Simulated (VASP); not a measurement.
NbIr, 2 atoms in the cell. The structure is tetragonal, space group P4/mmm (No. 123). Conventional cell: a = 2.850 Å, b = 2.850 Å, c = 3.861 Å, α = 90.00°, β = 90.00°, γ = 90.00°. Around Ir (site symmetry 4/mmm) lie 8 Nb at 2.79 Å and 4 Ir at 2.85 Å. Around Nb (site symmetry 4/mmm) lie 8 Ir at 2.79 Å and 4 Nb at 2.85 Å. 

| Item | Value |
| --- | --- |
| Program | VASP 6.6.1 |
| Task | relaxation of cell and atoms |
| Functional | PBE |
| Potentials or basis | VASP PAW PBE potentials, release 54 (Ir, Nb_sv) |
| Cutoff | 600 eV |
| k mesh | 9 × 9 × 7 |
| Occupations | fermi-dirac, width 0.05 eV |
| Spin | no spin polarisation |
| Further INCAR settings | ALGO = Normal; EDIFF = 1e-07; IBRION = 2; EDIFFG = -0.02; NSW = 60; ISIF = 3 |

Potentials or basis: VASP PAW PBE potentials, release 54 (Ir, Nb_sv).

Run with:

```bash
$ cat potpaw_PBE.54/Ir/POTCAR potpaw_PBE.54/Nb_sv/POTCAR > POTCAR
$ mpirun -np 1 vasp_std > vasp.out
```

Hardware: 1 thread of Intel(R) Xeon(R) 6975P-C (Granite Rapids), with other jobs on the host.

Q: Estimate the wall time of this run.

A: Run time: 46 s on 1 thread of Intel(R) Xeon(R) 6975P-C (Granite Rapids), on a shared host, peak memory 0.19 GiB. Counts: scf iterations 58, k points 60, ion steps 5.
